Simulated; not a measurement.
# SnTe: the effect of functional

The system is SnTe.

```
Te Sn
1.0
     3.93056    0.00000    0.00000
     0.00000    3.93056    0.00000
     0.00000    0.00000    3.93056
Te Sn
1 1
Direct
  0.50000 0.50000 0.50000
  0.00000 0.00000 0.00000
```

Measurements of this composition are mostly on another form, of space group No. 225.

The cell isn't the ideal one: volume scaled by 1.02.

Alike in all runs:

- Program: an electronic-structure code
- Task: single point
- Potentials or basis: all-electron LAPW, scalar-relativistic
- Basis error allowed: 0.001 eV/atom
- k mesh: 7 × 7 × 7
- Occupations: fermi-dirac, width 0.05 eV
- Spin: no spin polarisation

```csv
functional,cutoff,pressure (GPa)
LDA,150 eV (chosen from the basis error),-5.2
PBEsol,149 eV (chosen from the basis error),-4.3
r2SCAN,149 eV (chosen from the basis error),?
```

Task: What does the run with functional r2SCAN give?

Result: Pressure -1.8 GPa.

Wall times with 2 atoms in the input: PBEsol single point, 3.1 s; LDA single point, 3.4 s; r2SCAN single point, 4.9 s. They ran on one thread of Intel Xeon 6975P-C (Granite Rapids). Each time covers all that its run computed. The hosts were shared, so the times are rough. The program was a development build.
